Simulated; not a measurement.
Relax this structure to zero stress and force, keeping its symmetry:

```
Zr Cu
1.0
     3.24388    0.00000   -0.02931
     0.00000    4.13755    0.00000
    -1.55905    0.00000    5.27006
Zr Cu
2 2
Direct
  0.34819 0.75000 0.19559
  0.65181 0.25000 0.80441
  0.07020 0.75000 0.64064
  0.92980 0.25000 0.35936
```

Theory: DFT PBE+D3(BJ), scalar-relativistic, plane waves, PAW.

Cutoff 420 eV; k points 14×10×8 on the computed 4-atom cell (Γ-centred); Gaussian smearing, width 0.10 eV; no spin polarisation.

Q: What does it relax to?

A: The volume falls by 0.75 Å³/atom to 16.89 Å³/atom, and the energy falls by 12.3 meV/atom. Final structure:
Space group Cmcm (No. 63). a = 3.180 Å, b = 10.400 Å, c = 4.085 Å, α = 90.00°, β = 90.00°, γ = 90.00°
```tsv
atom	site	symmetry	x	y	z
Zr	4c	m2m	0.5000	0.1534	0.7500
Cu	4c	m2m	0.0000	0.9300	0.7500
```

Course of the relaxation (steps run on the plane waves of an earlier cell, and the basis is chosen afresh near the end, so energy and pressure can step there; trial steps that raised the energy were taken back; energies are free energies):

```
step E − E_final (meV/atom) largest force component (eV/Å) P (GPa) V (Å³/atom)
   1                    12.3                           0.011    -5.04        17.64
   2                    36.2                           0.648     8.31        15.91
   3                     0.5                           0.077    -1.00        17.02
   4                    -0.1                           0.012     0.01        16.89
   5                    -0.2                           0.007    -0.04        16.89
   6                    -0.2                           0.003     0.00        16.89
   7                     0.0                           0.002     0.01        16.89
```

Timing: the PBE+D3(BJ) cell relaxation behind this (4 atoms in its input) needed 2.6 min of wall time on one thread (processor not recorded). The program was a development build.
